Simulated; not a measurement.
Ti: strain energy, fitted

Ti, Fm-3m, a = 4.110 Å. This isn't the element's structure at ambient conditions. The program: r2SCAN, PAW, 500 eV, Γ-centred 18×18×12 mesh on 2 atoms, Gaussian smearing 0.10 eV; no spin polarisation. Series: biaxial strain in the a-b plane, c and atoms relaxed; x is the strain in per cent. The axes a, b, c are those of the computed cell (2.906, 2.906, 4.110 Å), along [1 1 0], [-1 1 0], [0 0 1] of the cell named above. y is the free energy over the unstrained cell, V0 = 17.360 Å³/atom.

```
x (%) y (meV/atom)
 -6.0             ?
 -4.0         14.37
 -2.0          3.88
  0.0          0.00
  2.0          3.88
  4.0         14.32
  6.0         29.32
```

Q: Fit y = c2 x² + c3 x³ to the other rows, turn c2 into a modulus, and predict the missing energy.

A: Least squares on the rows shown. y = 0.87859 x² − 0.0091309 x³. In eV per unit strain² c2 is 8.786; M is the biaxial modulus (E = M V0 ε²): 8.786 × 160.2 / (17.360) = 81 GPa. With a term in x⁴ added, the coefficient of x² becomes 0.9658, 10 % more, which shows how far this figure hangs on the form. At x = -6.0 the fit asked for gives 33.60 meV/atom. The run gave 31.84 meV/atom, so the fit is 1.76 meV/atom too high, 5.5 % of the span of the series, against an rms of 0.49 meV/atom on the fitted rows. The row lies outside the fitted range. With a term in x⁴ added, a fit to the same known rows predicts 29.35 meV/atom, which misses by about as much or more on the other side: the known rows don't fix the higher terms.

Cost: 7 runs of about 7.9 core-minutes in all, on Intel Xeon 6975P-C (Granite Rapids) (shared hosts).